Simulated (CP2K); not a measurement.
The system is ReSe2.

```xyz
12
Lattice="6.6065 0.0000 0.0000 -3.2505 5.8811 0.0000 -1.7332 -1.2021 6.3880" Properties=species:S:1:pos:R:3 pbc="T T T"
Re   -1.4743    3.4930    3.2304
Re    3.0970    1.1860    3.1576
Re    1.4531    3.4964    3.2342
Re    0.1697    1.1826    3.1537
Se   -3.2875    4.8131    1.8595
Se    4.9103   -0.1341    4.5284
Se   -3.3100    2.8169    4.9698
Se    4.9327    1.8621    1.4181
Se   -0.0416    2.8296    4.9647
Se    1.6643    1.8494    1.4232
Se    0.0158    4.8131    1.8595
Se    1.6070   -0.1341    4.5284
```

Base run:

| Quantity | Value |
| --- | --- |
| Program | CP2K 2026.2 |
| Functional | rev-vdW-DF2 |
| Potentials or basis | POTENTIAL_UZH Re GTH-PBE-q15, Se GTH-PBE-q6; DZVP-MOLOPT-PBE-GTH basis |
| Density cutoff | 9184 eV |
| k mesh | 4 × 4 × 3 |
| Occupations | fermi-dirac, width 0.05 eV |
| Spin | no spin polarisation |

Its results: band gap on the k mesh 0.72 eV, indirect (least direct gap 0.90 eV); pressure 7.5 GPa; largest force 3.407 eV/Å.

Problem. The run is repeated on the same cell with these changes: functional from rev-vdW-DF2 to LDA. What comes out?

Solution. Band gap on the k mesh 0.68 eV, indirect (least direct gap 0.89 eV); pressure 3.5 GPa; largest force 3.023 eV/Å.

Caveats: the potentials were made for another functional, which shifts forces and pressure; spin-orbit coupling is left out, which moves the levels of the heavy elements; the basis of atomic orbitals isn't converged, which shifts pressures, moduli and gaps; an odd mesh through Γ misses points on the zone boundary, where band edges often lie (some runs).

Wall time of the runs with 12 atoms in the input: LDA band structure, 96 s; rev-vdW-DF2 single point, 2 min. They ran on one thread of Arm Neoverse V2. Launch command of the longer: `OMP_NUM_THREADS=1 cp2k.psmp -i rese2_scf.inp -o rese2_scf.out`. Each time covers all that its run computed. The hosts were shared with other jobs.
